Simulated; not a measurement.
# LiBr (Fm-3m): dielectric-dependent hybrid calculation, by script

The task is a dielectric-dependent hybrid calculation, for LiBr (Fm-3m).

Program: an electronic-structure code, driven from Python. The levels of theory stand in the script. These are calculated values, not measurements.

**Experimental background.**

All values here are for bulk LiBr and come from reference works, so they suit general comparison rather than fine tests. The cubic lattice constant is $a = 5.5013$ Å at $299.15$ K [1]; the same figure is tabulated for room temperature [3], and a rounded $5.50$ Å also appears [2]. The Li–Br nearest-neighbour distance is given as $2.751$ Å at room temperature [4] and as $2.75$ Å [5], which is half the cell edge, as the structure requires. The density of the solid, $3.46$ g/cm³ [14], fits this cell. Thermal expansion and zero-point motion make the room-temperature cell edge larger than that of a static lattice, by roughly 1%.

The high-frequency dielectric constant is $\varepsilon_\infty = 3.16$ [9] or $3.17$ [10], and the static constant is $\varepsilon_0 = 13.23$ [9] or $13.25$ [10]. The static values include the lattice contribution, so a calculation with clamped ions should be compared with $\varepsilon_\infty$ only. The refractive index at the sodium D line is $1.784$ [15]; its square lies slightly above $\varepsilon_\infty$, as normal dispersion in the visible would lead one to expect.

The enthalpy of fusion is $17.6$ kJ/mol at $825$ K [7] and $17.7$ kJ/mol at $823.05$ K [8]. For dissolution of the solid in water to Li⁺(aq) and Br⁻(aq) at $298.15$ K, the standard enthalpy is $-48.8$ kJ/mol [11]; a second tabulation gives $-11670$ cal/mol at infinite dilution [12], which is the same value within rounding. Either figure tests a computed crystal energy only in combination with the hydration enthalpies of the two ions.

The Br $3d_{5/2}$ binding energy from X-ray photoelectron spectroscopy is $69.2 \pm 0.3$ eV, with C $1s$ set at $284.8$ eV [6]. That scale is not referred to the valence-band maximum, so computed core levels need a common reference before comparison.

The compiled band gap is $7.6$ eV [13]. It serves as a coarse guide, because strong excitonic absorption in LiBr makes the gap depend on how it is read from a spectrum.

The least secure value is the mean volume expansion coefficient, $140 \times 10^{-6}$ K⁻¹ between $0$ and $79$ °C [16], an old figure somewhat below modern ones.

Sources

[1] a printed reference work, on crystallographic lattice constants of selected inorganic compounds
[2] a printed reference work, on common cubic crystal structures and lattice constants
[3] a printed reference work, on crystallographic data and neutron monochromator reference tables
[4] a printed reference work, on cohesive energy and bulk modulus of alkali halides
[5] a printed reference work, on lattice spacings and radii of ionic crystals
[6] a printed reference work, on XPS core-level binding energies of elements and compounds
[7] a printed reference work, on enthalpies of fusion of inorganic substances
[8] a printed reference work, on heat capacities, lattice energies and fusion enthalpies
[9] a printed reference work, on infrared lattice vibrations and dielectric constants of crystals
[10] a printed reference work, on dielectric properties of ionic and covalent insulators
[11] a printed reference work, on enthalpy and entropy of dissolving ionic solids
[12] a printed reference work, on heats of solution of electrolytes in water
[13] a printed reference work, on electronegativity and band gaps of binary semiconductors
[14] a printed reference work, on physical properties of inorganic compounds
[15] a printed reference work, on physical properties of inorganic compounds
[16] a printed reference work, on thermal expansion correlated with bonding and melting

This is context; the session makes no direct comparison.

**1. The system**

It takes space group Fm-3m (No. 225, cubic). Conventional cell: a = 5.501 Å, b = 5.501 Å, c = 5.501 Å, α = 90.00°, β = 90.00°, γ = 90.00°. Li (site symmetry m-3m) has 6 Br at 2.75 Å as nearest neighbours. Around Br (site symmetry m-3m) lie 6 Li at 2.75 Å.

No structure file is read: the coordinates are typed or built in the script.

**2. Script**

Contents of ddh_libr.py:

```python
"""Dielectric-dependent hybrid for LiBr."""

import dft as az
import numpy as np

KGRID = (4, 4, 4)
SMEARING = "fixed"


def count_gap(report):
    # lowest empty less highest filled band, counting bands; zero where they overlap
    return max(report.get("gap_by_band_count_ev") or 0.0, 0.0)


def main() -> None:
    cell = (
        az.Lattice.of((0.0, 2.75065, 2.75065), (2.75065, 0.0, 2.75065), (2.75065, 2.75065, 0.0))
        .atom("Li", (0.0, 0.0, 0.0))
        .atom("Br", (0.5, 0.5, 0.5))
    )

    calc = (
        cell.calculation()
        .kpoints(*KGRID)
        .occupations(SMEARING)
        .band_table()
    )
    semilocal = calc.functional("pbe").run().report
    hybrid = calc.functional(exchange="pbe", correlation="pbe", exact_fraction="inverse_dielectric").run().report
    alpha = hybrid["hybrid"]["exact_exchange_fraction"]
    print(f"fraction of exact exchange {alpha:.4f}, so eps_inf = {1 / alpha:.2f} on this mesh")
    print(f"gap by band count: {count_gap(semilocal):.3f} eV semilocal, {count_gap(hybrid):.3f} eV hybrid")


if __name__ == "__main__":
    main()
```

**3. The input behind the calls**

The engine receives this input (first run):

```yaml
crystal:
  lattice:
    - [0.0, 2.75065, 2.75065]
    - [2.75065, 0.0, 2.75065]
    - [2.75065, 2.75065, 0.0]
  atoms:
    - { symbol: Li, position: [0.0, 0.0, 0.0] }
    - { symbol: Br, position: [0.5, 0.5, 0.5] }
kpoints:
  mp_grid:
    grid: [4, 4, 4]
hamiltonian:
  xc: pbe
scf:
  occupations:
    method: fixed
output:
  eigenvalues: true
```

**4. The run**

Command:

```
$ python ddh_libr.py
```

The program printed:

```text
DeckWarning: basis.ecutwfc = 420 eV, auto-derived from the records' recommended cutoffs: set by Li (normal level)
fraction of exact exchange 0.2921, so eps_inf = 3.42 on this mesh
gap by band count: 4.934 eV semilocal, 7.189 eV hybrid
```

(Warnings from the package without file and line.)

It took 14 s on 1 thread of Intel Xeon Platinum 8259CL at 2.50GHz (Skylake/Cascade Lake), shared host; peak memory 0.66 GiB.

**5. What changed from run to run**

The engine's inputs for the other runs:

Run 2, against run 1:

```diff
@@ -13 +13,5 @@
-  xc: pbe
+  xc:
+    exchange: pbe
+    correlation: pbe
+    exx:
+      coeff: inverse_dielectric
```

**6. The runs side by side**

The 2 runs, in the order started:

```
run  functional  hamiltonian.xc.exchange  hamiltonian.xc.correlation  energy (eV/atom)  gap on the mesh (eV)  SCF cycles  CPU time (s)
  1         pbe                  not set                     not set        -1495.4744                  4.93           6           0.4
  2     not set                      pbe                         pbe        -1496.6673                  7.19          10            12
```

Totals hang on functional and potentials, so only runs at one level compare.

**7. Summary of results**

| quantity | value |
| --- | --- |
| runs compared | 2 |
| gap on the mesh | 4.93 (pbe) to 7.19 eV (the functional composed in the script) |

In words: The fraction is 0.2921, one over a dielectric constant of 3.42 on this mesh. It opens the gap from 4.934 to 7.189 eV, by 2.25 eV. Reading the output:
- The k-point mesh is coarse, so energy and stress aren't converged.
- The starting cell is as deposited in a crystallographic database.
- Levels are Kohn-Sham eigenvalues on this mesh.
- The dielectric constant and the gaps are those of a coarse mesh.
